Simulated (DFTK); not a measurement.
The system is SiC (Moissanite 3C).

```
CELL_PARAMETERS angstrom
0.00000 2.17900 2.17900
2.17900 0.00000 2.17900
2.17900 2.17900 0.00000
ATOMIC_POSITIONS crystal
Si 0.00000 0.00000 0.00000
C 0.75000 0.75000 0.75000
```

Base run:

* Program: DFTK 0.8.2
* Functional: PBE
* Potentials or basis: SG15 1.2 (PBE)
* Cutoff: 1225 eV
* k mesh: 10 × 10 × 10
* Occupations: fermi-dirac, width 0.05 eV
* Spin: no spin polarisation

Its results: band gap on the k mesh 1.38 eV, indirect (least direct gap 4.53 eV); pressure 3.5 GPa.

Q: The run is repeated on the same cell with these changes: functional from PBE to LDA. What comes out?

A: Band gap on the k mesh 1.22 eV, indirect (least direct gap 4.40 eV); pressure 2.7 GPa.

LDA binds more tightly than PBE, so the same cell stands under less pressure.

Caveats: the potentials were made for another functional, which shifts forces and pressure (some runs).

A k mesh can miss the band edges.

Wall time of the runs with 2 atoms in the input: LDA single point, 69 s; PBE single point, 72 s. They ran on one thread of AMD EPYC 9R45 (Zen 5). Launch command: `julia --threads=1 run.jl`. This isn't a like-for-like benchmark. The hosts were shared, so the times are rough.
